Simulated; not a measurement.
Geometry optimisation: input, command and trajectory.

```yaml
crystal:
  lattice:
    - [3.4416866939, 1.9870587392, 2.8101254182]
    - [-3.4416866939, 1.9870587392, 2.8101254182]
    - [0.0, -3.9741174784, 2.8101254182]
  atoms:
    - { symbol: Ag, position: [0.53, 0.8895, 0.0175] }
    - { symbol: Ag, position: [0.0175, 0.53, 0.8895] }
    - { symbol: Ag, position: [0.8895, 0.0175, 0.53] }
    - { symbol: S, position: [0.0319, 0.0319, 0.0319] }
    - { symbol: I, position: [0.5, 0.5, 0.5] }
basis:
  ecutwfc: 420
kpoints:
  mp_grid: { grid: [8, 8, 8] }
hamiltonian:
  xc: pbe
scf:
  occupations: { method: gaussian, width: 0.02 }
output:
  forces: true
  stress: true
  eigenvalues: true
relax:
  adjacent_minimum: "off"
  f_tol: 0.01
  max_steps: 40
```

```bash
dft run input.yaml --threads 1 --pin off --max-ram 2560MiB --backend cpu --events-out ev --progress --plain --runs-dir out
```

These are results of an electronic-structure code, DFT PBE, scalar-relativistic, plane waves, PAW, not measurements.

Of 4 frames 4 are shown, positions in Å and forces in eV/Å; the SCF threshold varies from step to step.

```xyz
5
Lattice="3.4417 1.9871 2.8101 -3.4417 1.9871 2.8101 0.0000 -3.9741 2.8101" Properties=species:S:1:pos:R:3:forces:R:3 pbc="T T T" step=1 free_energy_over_end_meV_per_atom=4.81
Ag   -1.2373    2.7511    4.0381   -0.0204   -0.0813   -0.0623
Ag   -1.7639   -2.4471    4.0381    0.0806    0.0229   -0.0623
Ag    3.0012   -0.3040    4.0381   -0.0602    0.0584   -0.0623
S     0.0000    0.0000    0.2689    0.0000    0.0000    0.3703
I     0.0000    0.0000    4.2152    0.0000    0.0000   -0.1834
5
Lattice="3.4417 1.9871 2.8101 -3.4417 1.9871 2.8101 0.0000 -3.9741 2.8101" Properties=species:S:1:pos:R:3:forces:R:3 pbc="T T T" step=2 free_energy_over_end_meV_per_atom=0.96
Ag   -1.2156    2.7483    4.0428    0.0259   -0.0281   -0.0344
Ag   -1.7723   -2.4269    4.0428    0.0114    0.0365   -0.0344
Ag    2.9879   -0.3214    4.0428   -0.0373   -0.0084   -0.0344
S     0.0000    0.0000    0.3194    0.0000    0.0000    0.1273
I     0.0000    0.0000    4.1508    0.0000    0.0000   -0.0238
5
Lattice="3.4417 1.9871 2.8101 -3.4417 1.9871 2.8101 0.0000 -3.9741 2.8101" Properties=species:S:1:pos:R:3:forces:R:3 pbc="T T T" step=3 free_energy_over_end_meV_per_atom=0.07
Ag   -1.1883    2.7402    4.0389    0.0064   -0.0090   -0.0128
Ag   -1.7790   -2.3992    4.0389    0.0046    0.0101   -0.0128
Ag    2.9673   -0.3411    4.0389   -0.0110   -0.0010   -0.0128
S     0.0000    0.0000    0.3525    0.0000    0.0000    0.0141
I     0.0000    0.0000    4.1293    0.0000    0.0000    0.0238
5
Lattice="3.4417 1.9871 2.8101 -3.4417 1.9871 2.8101 0.0000 -3.9741 2.8101" Properties=species:S:1:pos:R:3:forces:R:3 pbc="T T T" step=4 free_energy_over_end_meV_per_atom=0.00
Ag   -1.1825    2.7349    4.0357    0.0002   -0.0003   -0.0042
Ag   -1.7772   -2.3915    4.0357    0.0001    0.0003   -0.0042
Ag    2.9597   -0.3434    4.0357   -0.0003   -0.0001   -0.0042
S     0.0000    0.0000    0.3553    0.0000    0.0000    0.0027
I     0.0000    0.0000    4.1363    0.0000    0.0000    0.0098
```

It took 2.8 min on 1 thread of Arm Neoverse V2, on a shared host, peak memory 0.6 GiB.